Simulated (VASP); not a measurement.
# NbRu (Pm-3m) in VASP: a series of runs, part 2 of 2

VASP 6.6.1.

## (7) Equation of state, PBEsol

No new run: the results of the series are fitted here.

What came out:

| Quantity | Value |
| --- | --- |
| Equilibrium volume | 15.47 Å³/atom |
| Bulk modulus | 253 GPa |
| Pressure derivative of the bulk modulus | 4.5 (rough: it moves with the points fitted) |

Energy against volume, from the lowest point:
```
volume (Å³/atom)  energy (meV/atom)
          14.849              21.36
          15.158               5.23
          15.468               0.00
          15.777               4.55
          16.086              17.87
```

Caveat: the PAW data sets were made with another functional, which shifts forces and pressure a little.

Command: `mpirun -np 1 vasp_std > vasp.out`.
